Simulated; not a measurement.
Set up this calculation, as the native input.

```yaml
Task: band structure
Functional: PBEsol
Potentials_or_basis: built-in PAW
Cutoff: "420 eV (not typed: the program's choice for these potentials)"
k_mesh: 7 × 7 × 7
Occupations: fermi-dirac, width 0.05 eV
Spin: non-collinear spin, ferromagnetic start, spin-orbit coupling
Starting_moments: "[[0.0, 0.0, 0.0], [1.732, 1.732, 1.732], [0.0, 0.0, 0.0], [0.0, 0.0, 0.0], [0.0, 0.0, 0.0]] μB"
Path: "[[\"G\", \"X\", \"M\", \"G\", \"R\", \"X\"], [\"M\", \"R\"]]"
Points_for_each_segment_of_the_path: 14
```

SrFeO3:

```
CELL_PARAMETERS angstrom
3.82881 0.00000 0.00000
0.00000 3.82881 0.00000
0.00000 0.00000 3.82881
ATOMIC_POSITIONS crystal
Sr 0.00000 0.00000 0.00000
Fe 0.50000 0.50000 0.50000
O 0.50000 0.50000 0.00000
O 0.50000 0.00000 0.50000
O 0.00000 0.50000 0.50000
```

The cell is a database's computed one.

These files were run (other wordings do the same):

input.yaml

```yaml
crystal:
  lattice:
    - [3.8288137933, 0.0, 0.0]
    - [0.0, 3.8288137933, 0.0]
    - [0.0, 0.0, 3.8288137933]
  atoms:
    - { symbol: Sr, position: [0.0, 0.0, 0.0] }
    - { symbol: Fe, position: [0.5, 0.5, 0.5], spin: 3.0, spin_axis: [1.732, 1.732, 1.732] }
    - { symbol: O, position: [0.5, 0.5, 0.0] }
    - { symbol: O, position: [0.5, 0.0, 0.5] }
    - { symbol: O, position: [0.0, 0.5, 0.5] }
hamiltonian:
  xc: pbesol
  pseudopotentials: { kind: paw_fr }
magnetization:
  noncollinear: true
  spin_orbit: true
kpoints:
  mp_grid: { grid: [7, 7, 7] }
  band_path:
    path:
      - [[0.0, 0.0, 0.0], [0.0, 0.5, 0.0], [0.5, 0.5, 0.0], [0.0, 0.0, 0.0], [0.5, 0.5, 0.5], [0.0, 0.5, 0.0]]
      - [[0.5, 0.5, 0.0], [0.5, 0.5, 0.5]]
    npoints: 14
scf:
  occupations: { method: fermi_dirac, width: 0.05 }
  n_extra_bands: 12
output:
  forces: true
  stress: true
  eigenvalues: true
  fatbands: false
```

Potentials or basis: built-in PAW.

The run is started by

```sh
$ dft run input.yaml --threads 2 --pin off --max-ram 5632MiB --backend cpu --events-out ev --progress --plain --runs-dir out
```

It gave:

```yaml
Pressure: -6.2 GPa
Band_gap_on_the_k_mesh: none (metal or under the smearing width)
Net_moment: 3.33 μB per cell
Absolute_moment: 3.41 μB per cell
```

Caveat: the pressure holds a Pulay correction of +0.7 GPa for the finite cutoff; a cell with one magnetic atom can't hold antiferromagnetic order, which such compounds often take; semilocal functionals often make such compounds metallic where correlation or magnetic order opens a gap, which also shifts bond lengths; the PAW data sets come from PBE, with cores solved anew for the run's functional, which leaves a small shift of forces and pressure; the thresholds are loose for stress.

Wall time 81 s on 2 threads of AMD EPYC 7R43 64-Core Processor (Zen 3), on a shared host, peak memory 0.7 GiB.
